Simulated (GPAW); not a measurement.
# GaP (P6_3mc) in GPAW: notebook, part 2 of 2

GPAW 26.7.0. Earlier steps stand in the parts before.

### Step 4. Band structure, r2SCAN, spin-orbit coupling, no magnetisation

run.py reads:

```python
import numpy as np
from ase.dft.bandgap import bandgap
from ase.io import read, write
from ase.units import GPa
from gpaw import GPAW, PW
from gpaw.spinorbit import soc_eigenstates

atoms = read('POSCAR')

calc = GPAW(mode=PW(600),
            xc='MGGA_X_R2SCAN+MGGA_C_R2SCAN',
            kpts={'size': (6, 6, 3), 'gamma': True},
            occupations={'name': 'fermi-dirac', 'width': 0.05},
            nbands=18,
            convergence={'density': 1e-05, 'energy': 1e-05},
            maxiter=150,
            txt='gpaw.txt')
atoms.calc = calc
energy = atoms.get_potential_energy()
forces = atoms.get_forces()
stress = atoms.get_stress()
calc.write('gs.gpw')
write('result.traj', atoms)
print(f'Energy: {energy:.6f} eV')
print('Forces (eV/A):')
print(forces.round(4))
print('Stress (GPa):', (stress / GPa).round(3))
print('Fermi level:', round(calc.get_fermi_level(), 4), 'eV')
print(f'Gap: {bandgap(calc)[0]:.4f} eV, direct: {bandgap(calc, direct=True)[0]:.4f} eV')

path = atoms.cell.bandpath('GMKGALHA,LM,KH', npoints=80, eps=1e-4)
bs_calc = calc.fixed_density(kpts=path, symmetry='off', nbands=33,
                             convergence={'bands': 'CBM+6.0', 'eigenstates': 1e-6}, txt='bands.txt')
bs = bs_calc.band_structure()
bs.write('bs.json')
print(f'Gap on the path: {bandgap(bs_calc)[0]:.4f} eV')

soc = soc_eigenstates(bs_calc, theta=54.7, phi=45, ignore_xc_potential=True)
np.savetxt('soc_bands.dat', soc.eigenvalues(), fmt='%.4f')
mesh = soc_eigenstates('gs.gpw', theta=54.7, phi=45, ignore_xc_potential=True)
np.savetxt('soc_mesh.dat', mesh.eigenvalues(), fmt='%.4f')
print('Fermi level with spin-orbit coupling:', round(mesh.fermi_level, 4), 'eV')
```

POSCAR reads:

```
GaP
1.0
    3.8417188846      0.0000000000      0.0000000000
   -1.9208594423      3.3270261483      0.0000000000
    0.0000000000      0.0000000000      6.3329327300
Ga P
2 2
Direct
    0.3333333333      0.6666666667      0.0000544900
    0.6666666667      0.3333333333      0.5000544900
    0.3333333333      0.6666666667      0.3739455100
    0.6666666667      0.3333333333      0.8739455100
```

Potentials or basis: GPAW PAW data sets (gpaw-data 1.2.1), pw.

Command:

```
> OMP_NUM_THREADS=1 python run.py
```

gpaw.txt:

```text
__  _  _
 | _ |_)|_||  |
 |__||  | ||/\| - 26.7.0

Input parameters:
  mode=PW(ecut=600.0),
  convergence={'density': 1e-05, 'energy': 1e-05},
  kpts=MonkhorstPack(size=(6, 6, 3), gamma=True),
  maxiter=150,
  nbands=18,
  occupations=Occupations(name='fermi-dirac', width=0.05),
  xc=XC(name='MGGA_X_R2SCAN+MGGA_C_R2SCAN')

Diagonalizing LCAO Hamiltonian
Converting LCAO to pw mode

            P

            Ga
        P

        Ga

Atoms  # Å, Bohr magnetons
|   | symbol |         x |        y |        z |    initial magnetic moments |
|---|--------|-----------|----------|----------|-----------------------------|
| 0 |     Ga | -0.000000 | 2.218017 | 0.000345 | ( 0.0000,  0.0000,  0.0000) |
| 1 |     Ga |  1.920859 | 1.109009 | 3.166811 | ( 0.0000,  0.0000,  0.0000) |
| 2 |      P | -0.000000 | 2.218017 | 2.368172 | ( 0.0000,  0.0000,  0.0000) |
| 3 |      P |  1.920859 | 1.109009 | 5.534638 | ( 0.0000,  0.0000,  0.0000) |
[... 165 lines left out ...]

Converged in 13 steps
Energy contributions relative to reference atoms: (reference = -124375.170375)

Energy contributions:
  Kinetic:          40.197712
  Coulomb:         -34.308525
  Zero:             -0.063999
  External:          0.000000
  Xc:              -45.819393
  Entropy:          -0.000000
  Spinorbit:         0.000000
  ----------------------------
  Free energy:     -39.994204
  Extrapolated:    -39.994204

dipole moment: (-0.000027, -0.000046, -12.664326)  # |e|*Ang

Fermi level: 5.729
Eigenvalues  # (at kpt = [0.000, 0.000, 0.000])
| band index |      eig [eV] | occ [0-2] |
|------------|---------------|-----------|
|          0 |        -8.253 |     2.000 |
|          1 |        -6.266 |     2.000 |
|          2 |        -2.079 |     2.000 |
|          3 |         3.559 |     2.000 |
|          4 |         3.559 |     2.000 |
|          5 |         4.663 |     2.000 |
[... 8 lines left out ...]
|         14 |        10.778 |     0.000 |
|         15 |        13.179 |     0.000 |
|        ... |               |           |
|         17 |        13.846 |     0.000 |

Gap: 1.783 eV
Transition (v -> c):
  (s=0, k=0, n=7, [0.00, 0.00, 0.00]) -> (s=0, k=0, n=8, [0.00, 0.00, 0.00])
No difference between direct/indirect transitions

Forces  # eV/Ang
|        x |       y |        z |
|----------|---------|----------|
|  0.00000 | 0.00000 |  0.01038 |  # Ga   0
| -0.00000 | 0.00000 |  0.01038 |  # Ga   1
|  0.00000 | 0.00000 | -0.01032 |  # P    2
| -0.00000 | 0.00000 | -0.01031 |  # P    3

Stress tensor  # eV/Ang^3
|         x |         y |         z |
|-----------|-----------|-----------|
| -0.009484 |  0.000000 |  0.000000 |
|  0.000000 | -0.009484 |  0.000000 |
|  0.000000 |  0.000000 | -0.009233 |

# Writing to gs.gpw (mode='')
```

What came out:

| Quantity | Value |
| --- | --- |
| Free energy | -39.9942 eV |
| Pressure | 1.5 GPa |
| Largest force | 0.010 eV/Å |
| Band gap on the k mesh | 1.75 eV, direct |
| Band gap along the path | 1.75 eV, direct |

Forces on the atoms (eV/Å):
```
Ga   0.000  0.000  0.010
Ga   0.000  0.000  0.010
P    0.000  0.000 -0.010
P    0.000  0.000 -0.010
```

Levels at the corners of the path, in eV from the valence-band top:
| point | band 13 | band 14 | band 15 | band 16 | band 17 | band 18 | band 19 | band 20 |
| --- | --- | --- | --- | --- | --- | --- | --- | --- |
| Γ | -0.05 | -0.05 | 0.00 | 0.00 | 1.75 | 1.75 | 2.40 | 2.40 |
| M | -2.57 | -2.57 | -1.29 | -1.29 | 1.79 | 1.79 | 3.28 | 3.28 |
| K | -3.25 | -3.25 | -3.01 | -3.01 | 2.43 | 2.43 | 5.42 | 5.46 |
| Γ | -0.05 | -0.05 | 0.00 | 0.00 | 1.75 | 1.75 | 2.40 | 2.40 |
| A | -0.73 | -0.73 | -0.73 | -0.73 | 2.56 | 2.56 | 2.56 | 2.56 |
| L | -2.21 | -2.21 | -2.21 | -2.21 | 1.99 | 1.99 | 1.99 | 1.99 |
| H | -1.85 | -1.85 | -1.84 | -1.84 | 2.82 | 2.82 | 2.84 | 2.84 |
| A | -0.73 | -0.73 | -0.73 | -0.73 | 2.56 | 2.56 | 2.56 | 2.56 |
| L | -2.21 | -2.21 | -2.21 | -2.21 | 1.99 | 1.99 | 1.99 | 1.99 |
| M | -2.57 | -2.57 | -1.29 | -1.29 | 1.79 | 1.79 | 3.28 | 3.28 |
| K | -3.25 | -3.25 | -3.01 | -3.01 | 2.43 | 2.43 | 5.42 | 5.46 |
| H | -1.85 | -1.85 | -1.84 | -1.84 | 2.82 | 2.82 | 2.84 | 2.84 |

Caveat: the data sets keep Ga 3d, Li 1s and Be 1s frozen, and some such compounds lay over 1.5 % in volume off other programs; spin-orbit coupling was added after a scalar SCF, so levels and gaps hold it while energy, forces, pressure and moments don't; this program's spin-orbit splittings come out too wide for heavy elements; the PAW data sets were made with another functional, which shifts forces and pressure a little. r2SCAN opens gaps a little over a GGA but as a rule still falls short of measured ones.

### Step 5. Equation of state, vdW-DF2

run.py reads:

```python
from ase.eos import EquationOfState
from ase.io import Trajectory, read
from ase.units import GPa
from gpaw import GPAW, PW

atoms = read('POSCAR')

traj = Trajectory('eos.traj', 'w')
volumes, energies = [], []
for x in [0.94, 0.96, 0.98, 1.0, 1.02, 1.04, 1.06]:
    a = atoms.copy()
    a.set_cell(atoms.cell * x**(1 / 3), scale_atoms=True)
    calc = GPAW(mode=PW(600),
                xc={'name': 'vdW-DF2', 'backend': 'libvdwxc'},
                kpts={'size': (6, 6, 3), 'gamma': True},
                occupations={'name': 'fermi-dirac', 'width': 0.05},
                nbands=18,
                convergence={'density': 1e-05, 'energy': 1e-05},
                maxiter=150,
                txt=f'eos-{x:.2f}.txt')
    a.calc = calc
    energies.append(a.get_potential_energy(force_consistent=True))
    volumes.append(a.get_volume())
    calc.write(f'eos-{x:.2f}.gpw')
    traj.write(a)
    print(f'{x:.2f} {volumes[-1]:10.4f} A^3 {energies[-1]:14.6f} eV', flush=True)

v0, e0, B = EquationOfState(volumes, energies, eos='birchmurnaghan').fit()
print(f'V0 = {v0:.4f} A^3, E0 = {e0:.6f} eV, B0 = {B / GPa:.2f} GPa')
```

POSCAR is that of step 4.

Potentials or basis: GPAW PAW data sets (gpaw-data 1.2.1), pw.

Command:

```
> OMP_NUM_THREADS=1 python run.py
```

Output:

```text
__  _  _
 | _ |_)|_||  |
 |__||  | ||/\| - 26.7.0

Input parameters:
  mode=PW(ecut=600.0),
  convergence={'density': 1e-05, 'energy': 1e-05},
  kpts=MonkhorstPack(size=(6, 6, 3), gamma=True),
  maxiter=150,
  nbands=18,
  occupations=Occupations(name='fermi-dirac', width=0.05),
  xc=XC(name='vdW-DF2', backend='libvdwxc')

Diagonalizing LCAO Hamiltonian
Converting LCAO to pw mode

           P

           Ga
        P

        Ga

Atoms  # Å, Bohr magnetons
|   | symbol |         x |        y |        z |    initial magnetic moments |
|---|--------|-----------|----------|----------|-----------------------------|
| 0 |     Ga | -0.000000 | 2.172739 | 0.000338 | ( 0.0000,  0.0000,  0.0000) |
| 1 |     Ga |  1.881647 | 1.086370 | 3.102165 | ( 0.0000,  0.0000,  0.0000) |
| 2 |      P | -0.000000 | 2.172739 | 2.319828 | ( 0.0000,  0.0000,  0.0000) |
| 3 |      P |  1.881647 | 1.086370 | 5.421655 | ( 0.0000,  0.0000,  0.0000) |

Unit cell  # Å
| periodic |         x |        y |        z |  lengths |     angles |
|----------|-----------|----------|----------|----------|------------|
|      yes |  3.763294 | 0.000000 | 0.000000 | 3.763294 |  90.000000 |
|      yes | -1.881647 | 3.259109 | 0.000000 | 3.763294 |  90.000000 |
|      yes |  0.000000 | 0.000000 | 6.203653 | 6.203653 | 120.000000 |

Number of symmetries: 6
Symmetry operations  # r_c * U_cc + t_c -> r_c
|   | kind |            matrix            |
|---|------|------------------------------|
| 0 |  σ   |  1, 1, 0,  0,-1, 0,  0, 0, 1 |
| 1 |  E   |  1, 0, 0,  0, 1, 0,  0, 0, 1 |
| 2 |  C3  |  0, 1, 0, -1,-1, 0,  0, 0, 1 |
| 3 |  σ   |  0,-1, 0, -1, 0, 0,  0, 0, 1 |
| 4 |  σ   | -1, 0, 0,  1, 1, 0,  0, 0, 1 |
| 5 |  C3  | -1,-1, 0,  1, 0, 0,  0, 0, 1 |

BZ-sampling:
  Number of BZ points: 108
  Number of IBZ points: 17

  Monkhorst-Pack size: [6, 6, 3]
  Monkhorst-Pack shift: [0.08333333333333333, 0.08333333333333333, 0.0]

K-points  # in reciprocal-cell coordinates
|     |                                coordinates |     weight |
|-----|--------------------------------------------|------------|
|   0 | (  0.00000000,   0.00000000,   0.00000000) | 0.00925926 |
|   1 | (  0.00000000,   0.00000000,   0.33333333) | 0.01851852 |
|   2 | (  0.16666667,   0.00000000,  -0.33333333) | 0.05555556 |
|   3 | (  0.16666667,   0.00000000,   0.00000000) | 0.05555556 |
|   4 | (  0.16666667,   0.00000000,   0.33333333) | 0.05555556 |
|   5 | (  0.33333333,  -0.16666667,   0.00000000) | 0.05555556 |
|   6 | (  0.33333333,  -0.16666667,   0.33333333) | 0.11111111 |
|   7 | (  0.33333333,   0.00000000,  -0.33333333) | 0.05555556 |
|   8 | (  0.33333333,   0.00000000,   0.00000000) | 0.05555556 |
|   9 | (  0.33333333,   0.00000000,   0.33333333) | 0.05555556 |
| ... |                                            |            |
|  16 | (  0.50000000,   0.50000000,   0.33333333) | 0.05555556 |

Plane wave coefficients: 2563
Cutoff: 600.0 eV

Spin-components: 1 (collinear spins)
Bands:           18
Projectors:      20
Spin-degeneracy: 2
Datatype:        complex128

Parallelization:
  kpt:    1
  domain: 1
  band:   1

Density:
  Valence electrons: 16.0
  Components: 1
  Grid points: [24 24 36]
  Charge: 0.0  # |e|

Potential:
  Grid points: [24 24 36]

species:
  Ga:
    name:    Gallium
    Z:       31.0
    valence: 3
    core:    28
    charge:  0.0  # [|e|]
    compensation charges:
      type: gauss
      rc: 0.37  # [Å]
      lmax: 2
    cutoffs:
      filter: 2.06  # [Å]
      core: 4.17  # [Å]
    projectors
    | kind |    occ | energy [eV] | rcut [Å] |
    |------|--------|-------------|----------|
    |   4s |  2.000 |      -8.945 |    1.164 |
    |   4p |  1.000 |      -2.580 |    1.164 |
    |    s |        |      18.266 |    1.164 |
    |    p |        |      24.631 |    1.164 |
    |    d |        |       0.000 |    1.164 |

    Using partial waves for Ga as LCAO basis

  P:
    name:    Phosphorus
    Z:       15.0
    valence: 5
    core:    10
    charge:  0.0  # [|e|]
    compensation charges:
      type: gauss
      rc: 0.30  # [Å]
      lmax: 2
    cutoffs:
      filter: 1.69  # [Å]
      core: 1.81  # [Å]
    projectors
    | kind |    occ | energy [eV] | rcut [Å] |
    |------|--------|-------------|----------|
    |   3s |  2.000 |     -13.968 |    0.953 |
    |   3p |  3.000 |      -5.506 |    0.953 |
    |    s |        |      13.244 |    0.953 |
    |    p |        |      21.705 |    0.953 |
    |    d |        |       0.000 |    0.953 |

    Using partial waves for P as LCAO basis

Reference energy: -124375.170375  # eV

eigensolver:
  PPCG
  Converge bands: occupied
  niter=2

density mixing:
  MSR1-Mixer
  Pratt-step length: 0.05
  Maximum mixing coefficient: 0.75
  Old densities: 10
  SVD Regularization: 0.005
  Good broyden scale: 1.0
  Trust region scale: 1.0
  Backstep threshold: 4.0
  History deletion threshold: 6.0
  Fourier metric: weight=20.0, sigma=0.015

occupation numbers:
  Fermi-Dirac:
    width: 0.0500  # eV

poisson solver:
  ecut: 4800.0  # eV

xc functional:
  name: vdW-DF2 with libvdwxc
  Mode: serial
  Semilocal: GGA_X_RPW86+LDA_C_PW with 2 nearest neighbor stencil
  Local blocksize: 48 x 48 x 72
  PAW datasets: PBE

convergence criteria:
- Maximum integral of absolute [dens]ity change: 1e-05 electrons / valence electron
- Maximum [total energy] change in last 3 cyles: 1e-05 eV / valence electron
- Maximum integral of absolute [eigenst]ate change: 4e-08 eV^2 / valence electron
maximum number of iterations: 150

SCF iterations
|iter     | |      energy | eigst |  dens |
|---------|-|-------------|-------|-------|
|iter:   1| | -203.035595 | -0.15 |       |
|iter:   2| | -202.922165 | -2.16 | -0.78 |
|iter:   3| | -202.329618 | -1.44 | -0.82 |
|iter:   4| | -202.325698 | -2.83 | -1.45 |
|iter:   5| | -202.327833 | -3.86 | -1.93 |
|iter:   6| | -202.328040 | -4.84 | -2.57 |
|iter:   7| | -202.328047 | -6.13 | -3.39 |
|iter:   8| | -202.328047c| -6.99 | -3.66 |
|iter:   9| | -202.328048c| -7.65c| -4.02 |
|iter:  10| | -202.328048c| -8.36c| -5.00 |
|iter:  11| | -202.328048c| -8.77c| -5.34c|

Converged in 11 steps
Energy contributions relative to reference atoms: (reference = -124375.170375)

Energy contributions:
  Kinetic:          86.029549
  Coulomb:         -75.102799
  Zero:              0.055095
  External:          0.000000
  Xc:             -213.309892
  Entropy:          -0.000000
  Spinorbit:         0.000000
  ----------------------------
  Free energy:    -202.328048
  Extrapolated:   -202.328048

dipole moment: (-0.000025, -0.000046, -12.399431)  # |e|*Ang

Fermi level: 6.544
Eigenvalues  # (at kpt = [0.000, 0.000, 0.000])
| band index |      eig [eV] | occ [0-2] |
|------------|---------------|-----------|
|          0 |        -7.252 |     2.000 |
|          1 |        -5.206 |     2.000 |
|          2 |        -1.239 |     2.000 |
|          3 |         4.458 |     2.000 |
|          4 |         4.458 |     2.000 |
|          5 |         5.565 |     2.000 |
[... 8 lines left out ...]
|         14 |        11.508 |     0.000 |
|         15 |        13.936 |     0.000 |
|        ... |               |           |
|         17 |        14.505 |     0.000 |

Gap: 1.615 eV
Transition (v -> c):
  (s=0, k=0, n=7, [0.00, 0.00, 0.00]) -> (s=0, k=15, n=8, [0.50, 0.50, 0.00])
Direct/indirect transitions are different
Direct gap: 1.656 eV
Transition at: (s=0, k=0, n=7, [0.00, 0.00, 0.00])
# Writing to eos-0.94.gpw (mode='')
```

stdout:

```text
0.94    76.0877 A^3    -202.328048 eV
0.96    77.7066 A^3    -202.487180 eV
0.98    79.3255 A^3    -202.619442 eV
1.00    80.9444 A^3    -202.727818 eV
1.02    82.5633 A^3    -202.814621 eV
1.04    84.1821 A^3    -202.881649 eV
1.06    85.8010 A^3    -202.930851 eV
<dir> UserWarning: The minimum volume of your fit is not in your volumes.  You may not have a minimum in your dataset!
  warnings.warn(
V0 = 90.5335 A^3, E0 = -202.987868 eV, B0 = 66.99 GPa
```

eos-0.98.txt:

```text
SCF iterations
|iter     | |      energy | eigst |  dens |
|---------|-|-------------|-------|-------|
|iter:   1| | -203.274240 | -0.17 |       |
|iter:   2| | -203.163756 | -2.16 | -0.79 |
|iter:   3| | -202.618245 | -1.47 | -0.82 |
|iter:   4| | -202.617068 | -2.88 | -1.45 |
[... 30 lines left out ...]
|          2 |        -1.464 |     2.000 |
|          3 |         4.060 |     2.000 |
|          4 |         4.060 |     2.000 |
|          5 |         5.107 |     2.000 |
[... 8 lines left out ...]
|         14 |        10.990 |     0.000 |
|         15 |        13.462 |     0.000 |
|        ... |               |           |
|         17 |        13.853 |     0.000 |

Gap: 1.527 eV
Transition (v -> c):
  (s=0, k=0, n=7, [0.00, 0.00, 0.00]) -> (s=0, k=0, n=8, [0.00, 0.00, 0.00])
No difference between direct/indirect transitions
# Writing to eos-0.98.gpw (mode='')
```

What came out:

```yaml
Equilibrium_volume: "22.63 Å³/atom (rough: see the caveat)"
Bulk_modulus_at_fixed_shape_and_positions: 67 GPa (rough)
```

Energy against volume, from the lowest point:
```tsv
volume (Å³/atom)	energy (meV/atom)
19.022	150.70
19.427	110.92
19.831	77.85
20.236	50.76
20.641	29.06
21.046	12.30
21.450	0.00
```

Caveat: the data sets keep Ga 3d, Li 1s and Be 1s frozen, and some such compounds lay over 1.5 % in volume off other programs; the minimum lies near or beyond the end of the volumes run; the cell was scaled at fixed shape and fractional positions, which overstates the stiffness of a crystal with free parameters, most of all of layers and chains; the PAW data sets were made with another functional, which shifts forces and pressure a little.

### Step 6. The runs side by side

```tsv
task	level	spin	eigensolver	band path	band points	spin axis theta (degrees)	spin axis phi (degrees)	gap on the mesh (eV)	pressure (GPa)	largest force (eV/Å)
band structure	revTPSS	SOC, no magnetisation	davidson	GMKGALHA,LM,KH	100	90	45	1.46	2.8	0.01
band structure	r2SCAN	SOC, no magnetisation	-	GMKGALHA,LM,KH	80	54.7	45	1.75	1.5	0.01
equation of state	vdW-DF2	off	-	-	-	-	-	-	-	-
```

Alike in all rows: potentials or basis GPAW PAW data sets (gpaw-data 1.2.1), pw; cell as given; k mesh 6 × 6 × 3; cutoff (eV) 600; smearing fermi-dirac 0.05 eV.

Caveats: the data sets keep Ga 3d, Li 1s and Be 1s frozen, and some such compounds lay over 1.5 % in volume off other programs; the PAW data sets were made with another functional, which shifts forces and pressure a little; spin-orbit coupling was added after a scalar SCF, so levels and gaps hold it while energy, forces, pressure and moments don't (some runs); this program's spin-orbit splittings come out too wide for heavy elements (some runs); the minimum lies near or beyond the end of the volumes run (some runs); the cell was scaled at fixed shape and fractional positions, which overstates the stiffness of a crystal with free parameters, most of all of layers and chains (some runs).

Total energies depend on the potentials used, so only differences within one code and one set of settings carry meaning.
